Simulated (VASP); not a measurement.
# Na3Bi (P6_3/mmc) in VASP: a series of runs

Runs on Na3Bi. Level: PBEsol. Tasks: relaxation of cell and atoms.

Program: VASP 6.6.1. These are calculated values, not measurements. Logs are shortened: lines on timing, memory, paths and dates and some standing lists are left out, and cuts for length are marked.

**1. The crystal as given**

Symmetry: P6_3/mmc, No. 194, hexagonal system. The conventional cell has a = 5.448 Å, b = 5.448 Å, c = 9.655 Å, α = 90.00°, β = 90.00°, γ = 120.00°. Around Na (site symmetry -6m2) lie 3 Bi at 3.15 Å and 6 Na at 3.53 Å. Na (site symmetry 3m) has 4 Bi at 3.22 to 3.53 Å and 7 Na at 3.22 to 3.53 Å as nearest neighbours. Around Bi (site symmetry -6m2) lie 11 Na at 3.15 to 3.53 Å.

**2. Relaxation of cell and atoms, PBEsol**

Input file INCAR:

```
SYSTEM = Na3Bi
ALGO = Normal
EDIFF = 1E-6
EDIFFG = -0.01
ENCUT = 600
GGA = PS
IBRION = 2
ISIF = 3
ISMEAR = 1
KPAR = 2
LASPH = .True.
LCHARG = .False.
LREAL = .False.
LWAVE = .False.
NELM = 80
NSW = 90
PREC = Accurate
SIGMA = 0.1
```

Input file KPOINTS:

```
k-points
0
Gamma
  9 9 4
  0 0 0
```

Input file POSCAR:

```
Na3Bi
1.0
    5.4480000000      0.0000000000      0.0000000000
   -2.7240000000      4.7181063998      0.0000000000
    0.0000000000      0.0000000000      9.6550000000
Na Bi
6 2
Direct
    0.0000000000      0.0000000000      0.2500000000
    0.0000000000      0.0000000000      0.7500000000
    0.3333333333      0.6666666667      0.5830000000
    0.6666666667      0.3333333333      0.0830000000
    0.3333333333      0.6666666667      0.9170000000
    0.6666666667      0.3333333333      0.4170000000
    0.3333333333      0.6666666667      0.2500000000
    0.6666666667      0.3333333333      0.7500000000
```

Potentials or basis: VASP PAW PBE potentials, release 64 (Na_pv, Bi_d).

Started as:

```sh
> cat potpaw_PBE.64/Na_pv/POTCAR potpaw_PBE.64/Bi_d/POTCAR > POTCAR
> mpirun -np 2 vasp_std > vasp.out
```

OUTCAR:

```text
SYSTEM = Na3Bi
   EDIFF = 1E-6
   EDIFFG = -0.01
   ENCUT = 600
   GGA = PS
   IBRION = 2
   ISIF = 3
   ISMEAR = 1
   LASPH = .True.
   LREAL = .False.
   NELM = 80
   NSW = 90
   PREC = Accurate

 ion  position               nearest neighbor table
   1  0.000  0.000  0.250-   7 3.15   7 3.15   7 3.15
   2  0.000  0.000  0.750-   8 3.15   8 3.15   8 3.15
   3  0.333  0.667  0.583-   7 3.22
   4  0.667  0.333  0.083-   8 3.22
   5  0.333  0.667  0.917-   7 3.22
   6  0.667  0.333  0.417-   8 3.22
   7  0.333  0.667  0.250-   1 3.15   1 3.15   1 3.15   5 3.22   3 3.22
   8  0.667  0.333  0.750-   2 3.15   2 3.15   2 3.15   6 3.22   4 3.22

  LATTYP: Found a hexagonal cell.
 ALAT       =     5.4480000000
 C/A-ratio  =     1.7722099853

  Lattice vectors:

 A1 = (   5.4480000000,   0.0000000000,   0.0000000000)
 A2 = (  -2.7240000000,   4.7181063998,   0.0000000000)
 A3 = (   0.0000000000,   0.0000000000,   9.6550000000)

Analysis of symmetry for initial positions (statically):
=====================================================================
 Subroutine PRICEL returns:
 Original cell was already a primitive cell.

 Routine SETGRP: Setting up the symmetry group for a
 hexagonal supercell.

 Subroutine GETGRP returns: Found 24 space group operations
 (whereof 12 operations were pure point group operations)
 out of a pool of 24 trial point group operations.

The static configuration has the point symmetry D_3d.
 The point group associated with its full space group is D_6h.

Analysis of symmetry for dynamics (positions and initial velocities):
=====================================================================
 Subroutine PRICEL returns:
 Original cell was already a primitive cell.

 Routine SETGRP: Setting up the symmetry group for a
 hexagonal supercell.

 Subroutine GETGRP returns: Found 24 space group operations
 (whereof 12 operations were pure point group operations)
 out of a pool of 24 trial point group operations.

The dynamic configuration has the point symmetry D_3d.
 The point group associated with its full space group is D_6h.

 Subroutine INISYM returns: Found 24 space group operations
 (whereof 12 operations are pure point group operations),
 and found     1 'primitive' translations

----------------------------------------------------------------------------------------

                                     Primitive cell

  volume of cell :     248.1745

  direct lattice vectors                    reciprocal lattice vectors
     5.448000000  0.000000000  0.000000000     0.183553598  0.105974719  0.000000000
    -2.724000000  4.718106400  0.000000000     0.000000000  0.211949438  0.000000000
     0.000000000  0.000000000  9.655000000     0.000000000  0.000000000  0.103573278

  length of vectors
     5.448000000  5.448000000  9.655000000     0.211949438  0.211949438  0.103573278

  position of ions in fractional coordinates (direct lattice)
     0.000000000  0.000000000  0.250000000
     0.000000000  0.000000000  0.750000000
     0.333333333  0.666666667  0.583000000
     0.666666667  0.333333333  0.083000000
     0.333333333  0.666666667  0.917000000
     0.666666667  0.333333333  0.417000000
     0.333333333  0.666666667  0.250000000
     0.666666667  0.333333333  0.750000000

  ion indices of the primitive-cell ions
   primitive index   ion index
                 1           1
                 2           2
                 3           3
                 4           4
                 5           5
                 6           6
                 7           7
                 8           8

----------------------------------------------------------------------------------------

 KPOINTS: k-points

Automatic generation of k-mesh.
 Grid dimensions read from file:
 generate k-points for:    9    9    4

 Generating k-lattice:

  Cartesian coordinates                     Fractional coordinates (reciprocal lattice)
     0.020394844  0.011774969  0.000000000     0.111111111  0.000000000  0.000000000
     0.000000000  0.023549938  0.000000000     0.000000000  0.111111111  0.000000000
     0.000000000  0.000000000  0.025893320     0.000000000  0.000000000  0.250000000

  Length of vectors
     0.023549938  0.023549938  0.025893320

  Shift w.r.t. Gamma in fractional coordinates (k-lattice)
     0.000000000  0.000000000  0.000000000

 Subroutine IBZKPT returns following result:
 ===========================================

 Found     36 irreducible k-points:

 Following reciprocal coordinates:
            Coordinates               Weight
  0.000000  0.000000  0.000000      1.000000
  0.111111  0.000000  0.000000      6.000000
  0.222222  0.000000  0.000000      6.000000
  0.333333  0.000000  0.000000      6.000000
  0.444444  0.000000  0.000000      6.000000
  0.111111  0.111111  0.000000      6.000000
[... 16 lines left out ...]
  0.333333  0.222222  0.250000     24.000000
  0.333333  0.333333  0.250000      4.000000
 [... further k-points ...]
   k-points           NKPTS =     36   k-points in BZ     NKDIM =     36   number of bands    NBANDS=     43
   number of dos      NEDOS =    301   number of ions     NIONS =      8
   total plane-waves  NPLWV = 184320
   dimension x,y,z NGX =    48 NGY =   48 NGZ =   80
   dimension x,y,z NGXF=    96 NGYF=   96 NGZF=  160
   ions per type =               6   2
   NGX,Y,Z   is equivalent  to a cutoff of  14.65, 14.65, 13.77 a.u.
   NGXF,Y,Z  is equivalent  to a cutoff of  29.29, 29.29, 27.55 a.u.
 SYSTEM =  Na3Bi
   PREC   = accura    normal or accurate (medium, high low for compatibility)
   ISTART =      0    job   : 0-new  1-cont  2-samecut
   ICHARG =      2    charge: 1-file 2-atom 10-const
   ISPIN  =      1    spin polarized calculation?
   LNONCOLLINEAR =      F non collinear calculations
   LSORBIT =      F    spin-orbit coupling
   LASPH  =      T    aspherical Exc in radial PAW
   ENCUT  =  600.0 eV  44.10 Ry    6.64 a.u.  10.88 10.88 19.28*2*pi/ulx,y,z
   NELM   =     80;   NELMIN=  2; NELMDL= -5     # of ELM steps
   EDIFF  = 0.1E-05   stopping-criterion for ELM
   LREAL  =      F    real-space projection
   EDIFFG = -.1E-01   stopping-criterion for IOM
   NSW    =     90    number of steps for IOM
   IBRION =      2    ionic relax: 0-MD 1-quasi-New 2-CG
   NFREE  =      1    steps in history (QN), initial steepest desc. (CG)
   ISIF   =      3    stress and relaxation
   ISYM   =      2    0-nonsym 1-usesym 2-fastsym
   POTIM  = 0.5000    time-step for ionic-motion
   TEBEG  =    0.0;   TEEND  =   0.0 temperature during run
   PSTRESS=    0.0 pullay stress
   NELECT =      72.0000    total number of electrons
   NUPDOWN=      -1.0000    fix difference up-down
   EMIN   =  10.00;   EMAX   =-10.00  energy-range for DOS
   EFERMI =   0.00;   METHOD = LEGACY
   ISMEAR =     1;   SIGMA  =   0.10  broadening in eV -4-tet -1-fermi 0-gaus
   EFERMI_NEDOS =   21; number of points for ismear=-14 and -15
   IALGO  =     38    algorithm
   IMIX   =      4    mixing-type and parameters
     AMIX     =   0.40;   BMIX     =  1.00
     AMIX_MAG =   1.60;   BMIX_MAG =  1.00
  volume/ion in A,a.u.               =      31.02       209.35
  Fermi-wavevector in a.u.,A,eV,Ry     =   1.083760  2.048010 15.980542  1.174537
  Thomas-Fermi vector in A             =   2.219834
   LORBIT       =      0    0 simple, 1 ext, 2 COOP (PROOUT), +10 PAW based schemes
   GGA     = PS    functional components
   LHFCALC =     F    Hartree Fock is set to
   AEXX    =    0.0000 exact exchange contribution
   IVDW    =     0    specifies the selected vdW correction
   LEPSILON=     F    determine dielectric tensor
   LRPA    =     F    only Hartree local field effects (RPA)
 conjugate gradient relaxation of ions
 non-spin polarized calculation
 Methfessel and Paxton  Order N= 1 SIGMA  =   0.10
  energy-cutoff  :      600.00
  volume of cell :      248.17
 maximum number of plane-waves:      8306
 NGX is ok and might be reduce to    48
   NGX = 21   NGY = 21   NGZ = 39

--------------------------------------- Ionic step        1  -------------------------------------------

 number of electron      71.9999988 magnetization

 Free energy of the ion-electron system (eV)
  ---------------------------------------------------
  ext. energy  EPLUGINS =         0.00000000
  ---------------------------------------------------
  free energy    TOTEN  =       -20.09086808 eV

  energy without entropy =      -20.09161352  energy(sigma->0) =      -20.09111656

------------------------ aborting loop because EDIFF is reached ----------------------------------------

  FORCE on cell =-STRESS in cart. coord.  units (eV):
  Direction    XX          YY          ZZ          XY          YZ          ZX
  --------------------------------------------------------------------------------------
  -------------------------------------------------------------------------------------
  Total       -0.5318479     -0.5318479     -0.2268517      0.0000000      0.0000000     -0.0000000
  in kB       -3.4335305     -3.4335305     -1.4645210      0.0000000      0.0000000     -0.0000000
  external PRESSURE =      -2.7771940 kB  Pullay stress =       0.0000000 kB
[... 69 lines left out ...]
  energy  without entropy=      -20.0943806128  energy(sigma->0) =      -20.09389341

--------------------------------------- Ionic step        3  -------------------------------------------

 number of electron      72.0000003 magnetization

 Free energy of the ion-electron system (eV)
  ---------------------------------------------------
  ext. energy  EPLUGINS =         0.00000000
  ---------------------------------------------------
  free energy    TOTEN  =       -20.09452791 eV

  energy without entropy =      -20.09524826  energy(sigma->0) =      -20.09476803

 E-fermi :   1.7521     XC(G=0):  -7.7652

 val. band max:        1.7298233174   @ k =   0.0000   0.0000   0.0000
 cond. band min:       2.3406021111   @ k =   0.0000   0.0000   0.2500
 fundamental gap:      0.6107787937
 Fermi energy:         1.7520964597

 k-point     1 :       0.0000    0.0000    0.0000
  band No.  band energies     occupation
      1     -22.2936      2.00000
      2     -22.2907      2.00000
      3     -22.2907      2.00000
      4     -22.2873      2.00000
      5     -22.2853      2.00000
      6     -22.2853      2.00000
[... 1093 lines left out ...]
     42       6.1310      0.00000
     43       6.4973      0.00000

 [... further k-points ...]

------------------------ aborting loop because EDIFF is reached ----------------------------------------

  FORCE on cell =-STRESS in cart. coord.  units (eV):
  Direction    XX          YY          ZZ          XY          YZ          ZX
  --------------------------------------------------------------------------------------
  -------------------------------------------------------------------------------------
  Total       -0.0373993     -0.0373993      0.0244845      0.0000000      0.0000000      0.0000000
  in kB       -0.2448710     -0.2448710      0.1603117      0.0000000      0.0000000      0.0000000
  external PRESSURE =      -0.1098101 kB  Pullay stress =       0.0000000 kB
[... 23 lines left out ...]
  FREE ENERGIE OF THE ION-ELECTRON SYSTEM (eV)
  ---------------------------------------------------
  free  energy   TOTEN  =       -20.0945279074 eV

  energy  without entropy=      -20.0952482607  energy(sigma->0) =      -20.09476803

 reached required accuracy - stopping structural energy minimisation
```

Wall time 3.7 min (2 MPI ranks of Intel Xeon 6975P-C (Granite Rapids), shared host); peak memory 0.7 GiB.

What came out:

```yaml
Free_energy: -20.0945 eV
Relaxed_volume: 30.59 Å³/atom
Relaxed_cell: a = 5.416 Å, b = 5.416 Å, c = 9.631 Å, α = 90.00°, β = 90.00°, γ = 120.00°
Space_group_after_relaxing_to_0.05_Å: P6_3/mmc (No. 194)
Energy_gained_by_relaxing: 0.5 meV/atom
Ionic_steps: 3
Pressure_after_relaxing: 0.0 GPa
Largest_force_after_relaxing: 0.008 eV/Å
Band_gap_on_the_k_mesh: none (metal or under the smearing width)
```

Forces on the atoms (eV/Å):
```
Na   0.000  0.000  0.000
Na   0.000  0.000  0.000
Na   0.000  0.000 -0.008
Na   0.000  0.000 -0.008
Na   0.000  0.000  0.008
Na   0.000  0.000  0.008
Bi   0.000  0.000  0.000
Bi   0.000  0.000  0.000
```

Step by step:
```tsv
step	energy change (eV)	largest force (eV/Å)	pressure (GPa)	volume (Å³)
1	0.0000	0.0160	-0.28	248.17
2	-0.0028	0.0114	-0.13	246.25
3	-0.0037	0.0077	-0.01	244.70
```

Final structure:
```yaml
crystal:
  lattice:
    - [5.41644, 0.00000, 0.00000]
    - [-2.70822, 4.69077, 0.00000]
    - [0.00000, 0.00000, 9.63114]
  atoms:
    - { symbol: Na, position: [0.00000, 0.00000, 0.25000] }
    - { symbol: Na, position: [0.00000, 0.00000, 0.75000] }
    - { symbol: Na, position: [0.33333, 0.66667, 0.58286] }
    - { symbol: Na, position: [0.66667, 0.33333, 0.08286] }
    - { symbol: Na, position: [0.33333, 0.66667, 0.91714] }
    - { symbol: Na, position: [0.66667, 0.33333, 0.41714] }
    - { symbol: Bi, position: [0.33333, 0.66667, 0.25000] }
    - { symbol: Bi, position: [0.66667, 0.33333, 0.75000] }
```

Caveat: the PAW data sets were made with another functional, which shifts forces and pressure a little; spin-orbit coupling is left out, which moves the levels of the heavy elements.

**3. Relaxation of cell and atoms, PBEsol**

This run uses another cell than the first one, of 30.59 Å³/atom, 0.986 times its volume.

INCAR, as its differences from that of step 2:

```diff
@@ -2,4 +2,4 @@
 ALGO = Normal
-EDIFF = 1E-6
-EDIFFG = -0.01
+EDIFF = 1E-7
+EDIFFG = -0.005
 ENCUT = 600
```

KPOINTS is that of step 2.

Input file POSCAR:

```
Na3Bi                                   
1.0
    5.4164397075      0.0000000000     -0.0000000000
   -2.7082198538      4.6907743848      0.0000000000
   -0.0000000000      0.0000000000      9.6311432711
  Na              Bi            
     6     2
Direct
     0.0000000000000000    0.0000000000000000    0.2500000000000000
     0.0000000000000000    0.0000000000000000    0.7500000000000000
     0.3333333332999970    0.6666666667000030    0.5828559350083211
     0.6666666667000030    0.3333333332999970    0.0828559350083211
     0.3333333332999970    0.6666666667000030    0.9171440649916789
     0.6666666667000030    0.3333333332999970    0.4171440649916789
     0.3333333332999970    0.6666666667000030    0.2500000000000000
     0.6666666667000030    0.3333333332999970    0.7500000000000000
```

Potentials or basis: VASP PAW PBE potentials, release 64 (Na_pv, Bi_d).

Started as:

```sh
> cat potpaw_PBE.64/Na_pv/POTCAR potpaw_PBE.64/Bi_d/POTCAR > POTCAR
> mpirun -np 2 vasp_std > vasp.out
```

It took 4.4 min on 2 MPI ranks of Intel Xeon 6975P-C (Granite Rapids), shared host; peak memory 0.69 GiB.

It converged, with:

```yaml
Free_energy: -20.0941 eV
Relaxed_volume: 30.55 Å³/atom
Relaxed_cell: a = 5.412 Å, b = 5.412 Å, c = 9.632 Å, α = 90.00°, β = 90.00°, γ = 120.00°
Space_group_after_relaxing_to_0.05_Å: P6_3/mmc (No. 194)
Energy_gained_by_relaxing: 0.0 meV/atom
Ionic_steps: 4
Pressure_after_relaxing: 0.0 GPa
Largest_force_after_relaxing: 0.005 eV/Å
Band_gap_on_the_k_mesh: none (metal or under the smearing width)
```

Forces on the atoms (eV/Å):
```
Na   0.000  0.000  0.000
Na   0.000  0.000  0.000
Na   0.000  0.000 -0.005
Na   0.000  0.000 -0.005
Na   0.000  0.000  0.005
Na   0.000  0.000  0.005
Bi   0.000  0.000  0.000
Bi   0.000  0.000  0.000
```

Final structure:
```
CELL_PARAMETERS angstrom
5.41237 0.00000 0.00000
-2.70619 4.68725 0.00000
0.00000 0.00000 9.63222
ATOMIC_POSITIONS crystal
Na 0.00000 0.00000 0.25000
Na 0.00000 0.00000 0.75000
Na 0.33333 0.66667 0.58277
Na 0.66667 0.33333 0.08277
Na 0.33333 0.66667 0.91723
Na 0.66667 0.33333 0.41723
Bi 0.33333 0.66667 0.25000
Bi 0.66667 0.33333 0.75000
```

Levels at points of the mesh, in eV from the Fermi level:
```
           k point  band 32  band 33  band 34  band 35  band 36  band 37  band 38  band 39  band 40  band 41
(0.00, 0.00, 0.00)    -0.27    -0.24    -0.20    -0.20    -0.02    -0.02     1.38     3.51     3.65     3.65
(0.00, 0.00, 0.50)    -1.78    -0.11    -0.11    -0.11    -0.11     1.18     1.18     3.45     3.45     3.73
```

Caveat: the PAW data sets were made with another functional, which shifts forces and pressure a little; spin-orbit coupling is left out, which moves the levels of the heavy elements.

[end of part 1 of 2]
